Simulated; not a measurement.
**La3Ga5SiO14 — ¹⁷O NMR of the central transition**

Cell: a computed structure from the Materials Project (it need not be an observed phase).

```cif
data_La3Ga5SiO14
_symmetry_space_group_name_H-M 'P3'
_symmetry_Int_Tables_number 143
_cell_length_a 8.2629
_cell_length_b 8.2629
_cell_length_c 5.1487
_cell_angle_alpha 90.000
_cell_angle_beta 90.000
_cell_angle_gamma 120.000
loop_
_atom_site_label
_atom_site_type_symbol
_atom_site_symmetry_multiplicity
_atom_site_Wyckoff_symbol
_atom_site_fract_x
_atom_site_fract_y
_atom_site_fract_z
La La 3 d 0.6579 0.7447 0.0046
Ga4 Ga 3 d 0.6689 0.0972 0.4950
Ga7 Ga 1 c 0.6667 0.3333 0.9983
Ga8 Ga 1 b 0.3333 0.6667 0.4737
Si Si 1 a 0.0000 0.0000 0.5427
O10 O 1 a 0.0000 0.0000 0.2262
O11 O 1 b 0.3333 0.6667 0.8267
O12 O 3 d 0.3529 0.4781 0.3035
O15 O 3 d 0.1921 0.1721 0.6767
O18 O 3 d 0.5808 0.4720 0.7628
O21 O 3 d 0.4444 0.1874 0.2348
```

One atom of each set is listed.

Level of theory: DFT, PBE, plane waves and PAW, scalar-relativistic, 420 eV cutoff, Γ-centred 3×3×5 k-points, Fermi–Dirac smearing 0.02 eV.

¹⁷O has I = 5/2 and Q = -25.58 mb (Pyykkö 2018); at 28.2 T its Larmor frequency is ν₀ = 162.8 MHz. Only the quadrupole interaction is simulated: positions count from each site's isotropic chemical shift, and J coupling is left out, as are shift anisotropy and dipolar coupling, which fast spinning averages.

Q: Simulate the second-order pattern (fast magic-angle spinning, Gaussian broadening 0.05 kHz) of site O12 (2 Ga at 1.86–1.90 Å, angle 119°; also 2 La at 2.45–2.83 Å).

A: The calculation gives C_Q = -2.95 MHz and η = 0.95, so ν_Q = 0.442 MHz and the centre of gravity lies at -2.56 ppm (-0.416 kHz).

offset (kHz), height and a bar:
```
   -0.974          0 
   -0.948          1 
   -0.921          5 ##
   -0.895         12 ###
   -0.868         15 #####
   -0.842         17 #####
   -0.815         17 #####
   -0.789         18 #####
   -0.762         19 ######
   -0.736         19 ######
   -0.709         20 ######
   -0.683         21 ######
   -0.656         22 #######
   -0.630         23 #######
   -0.603         25 #######
   -0.576         27 ########
   -0.550         32 ##########
   -0.523         48 ###############
   -0.497         72 #####################
   -0.470         92 ############################
   -0.444        100 ##############################
   -0.417         86 ##########################
   -0.391         68 ####################
   -0.364         56 #################
   -0.338         50 ###############
   -0.311         45 #############
   -0.285         41 ############
   -0.258         38 ###########
   -0.232         36 ###########
   -0.205         34 ##########
   -0.179         32 ##########
   -0.152         31 #########
   -0.126         29 #########
   -0.099         28 ########
   -0.073         27 ########
   -0.046         25 ########
   -0.020         20 ######
    0.007          9 ###
    0.033          2 #
    0.060          0
```

Without spin–orbit coupling (the program notes it for La) the gradients can shift by some per cent, and by up to a factor of two, as the program warns.

The run behind this (23 atoms in its input) took 97 s of wall time on one thread of Arm Neoverse V1, with a peak memory of 0.77 GiB. The command was `dft run input.yaml --threads 1 --pin off --max-ram 2560MiB --backend cpu --events-out ev --progress --plain --runs-dir out`. The host was shared, and the program was a development build.
